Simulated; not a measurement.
Crystal: LuNiC2.

```
Lu Ni C
1.0
     3.44770    0.00000    0.00000
     0.00000    2.22836    2.95700
     0.00000   -2.22836    2.95700
Lu Ni C
1 1 2
Direct
  0.00000 0.99823 0.99823
  0.50000 0.38891 0.38891
  0.50000 0.54479 0.85307
  0.50000 0.85307 0.54479
```

The cell is a database's computed one.

Base run:

- Program: an electronic-structure code
- Functional: r2SCAN
- Potentials or basis: built-in PAW
- Cutoff: 500 eV (not typed: the program's choice for these potentials)
- k mesh: 8 × 8 × 8
- Occupations: fermi-dirac, width 0.05 eV
- Spin: collinear spin, ferromagnetic start
- Starting moments: [0.0, 1.0, 0.0, 0.0] μB
- Hubbard terms: Ni d U = 3 eV

Its results: band gap on the k mesh none (metal or under the smearing width); pressure 1.4 GPa; net moment 0.00 μB per cell; largest force 0.293 eV/Å.

Task: After a change of settings the same cell gave: band gap on the k mesh none (metal or under the smearing width); pressure 2.1 GPa; net moment 0.00 μB per cell; largest force 0.410 eV/Å. Which change was it?
A. hubbard terms from Ni d U = 3 eV to none; hubbard projectors from ortho-atomic (the default) to none
B. hubbard terms from Ni d U = 3 eV to Ni d U = 5 eV
C. hubbard terms from Ni d U = 3 eV to Ni d U = 1 eV

Result: B.

Caveats: the magnetic or orbital state may not be the lowest; spin-orbit coupling is left out, which moves the levels of the heavy elements; the PAW data sets come from PBE, with cores solved anew for the run's functional, which leaves a small shift of forces and pressure; the U is typed as a test and isn't derived for this compound; the density of states is complete only up to the lowest level of the last band computed; the starting moments weren't kept.

Timing: 6 timed runs behind this (inputs of 4 atoms) took 3.4 to 4.2 min of wall time each (median 3.8 min), on 2 threads of Arm Neoverse V2. Launch command: `dft run input.yaml --threads 2 --pin off --max-ram 5632MiB --backend cpu --events-out ev --progress --plain --runs-dir out`. The hosts were shared, and the program was a development build.
